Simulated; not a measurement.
GdAg: energy against volume and a worked fit

Symmetry: Pm-3m, No. 221, cubic system. The conventional cell has a = 3.653 Å, b = 3.653 Å, c = 3.653 Å, α = 90.00°, β = 90.00°, γ = 90.00°. Gd (site symmetry m-3m) is surrounded by 8 Ag at 3.16 Å. Around Ag (site symmetry m-3m) lie 8 Gd at 3.16 Å.

The cell was scaled at fixed shape and fractions and run with an electronic-structure code, all-electron LAPW, scalar-relativistic; PBEsol, k mesh 7 × 7 × 7 on the cell of 2 atoms, fermi-dirac occupations of 0.05 eV, collinear spin, ferromagnetic start, no spin-orbit coupling. Energies are those that the program minimises, any entropy of the smearing included. For a metal such a mesh isn't converged to the digits shown. The magnetic state is the one that the start led to, which needn't be the lowest. Plain semilocal runs treat an open f shell poorly.

```tsv
V (Å³/atom)	energy over the lowest row (meV/atom)
22.9111	3.71
23.3986	0.00
23.8861	0.69
24.3736	?
24.8610	13.43
25.3485	24.67
25.8360	38.69
```

Task: Fit the third-order Birch-Murnaghan form, give V0, B0 and B′, and predict the energy left open.

Result: With y = (V0/V)^(2/3), E = E0 + (9 V0 B0/16) [(y - 1)³ B′ + (y - 1)² (6 - 4y)]. Least squares through the rows shown give V0 = 23.5595 Å³/atom, E0 = -0.24 meV, B0 = 67.29 GPa (1 eV/Å³ = 160.218 GPa) and B′ = 4.57, with a largest miss of 0.01 meV. At V = 24.3736 the form with these constants gives 5.31 meV; the run gave 5.30 meV an atom.

The PBEsol equation of state behind this (2 atoms in its input) needed 2.6 min (wall time) on 2 threads of Intel Xeon Platinum 8259CL (Skylake/Cascade Lake). The host was shared with other jobs. The program was a development build.
